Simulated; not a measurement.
Crystal: SiO2.

```xyz
9
Lattice="3.9756 2.2953 2.6165 -3.9756 2.2953 2.6165 0.0000 -4.5906 2.6165" Properties=species:S:1:pos:R:3 pbc="T T T"
Si   -0.8574   -1.4851    3.9248
Si   -0.8574    1.4851    3.9248
Si    1.7148    0.0000    3.9248
O    -1.3237    2.2953    2.6165
O     2.6496   -0.0013    2.6165
O    -1.3259   -2.2940    2.6165
O     0.7574    1.3118    3.9248
O     0.7574   -1.3118    3.9248
O    -1.5148    0.0000    3.9248
```

The cell comes from a database or a generator and needn't be the stable form of this composition.

Base run:

| Item | Value |
| --- | --- |
| Program | unnamed code |
| Functional | PBEsol |
| Potentials or basis | all-electron LAPW, scalar-relativistic |
| Cutoff | 513 eV (chosen from the basis error) |
| Basis error allowed | 0.002 eV/atom |
| k mesh | 5 × 5 × 5 |
| Occupations | fermi-dirac, width 0.05 eV |
| Spin | no spin polarisation |

Its results: band gap on the k mesh 5.73 eV, indirect (least direct gap 5.75 eV); pressure 1.9 GPa; largest force 0.253 eV/Å.

The run is repeated on the same cell with these changes: functional from PBEsol to LDA. What comes out?

Band gap on the k mesh 5.55 eV, indirect (least direct gap 5.57 eV); pressure -1.4 GPa; largest force 0.149 eV/Å.

LDA binds more tightly than PBEsol, so the same cell stands under less pressure.

Wall times with 9 atoms in the input: PBEsol band structure, 49 s; LDA band structure, 51 s. They ran on 8 threads of Intel Xeon Platinum 8488C (Sapphire Rapids). Launch command: `dft run input.yaml --threads 8 --pin off --max-ram 24576MiB --backend cpu --events-out ev --progress --plain --runs-dir out`. Each time covers all that its run computed. The hosts were shared, and the program was a development build.
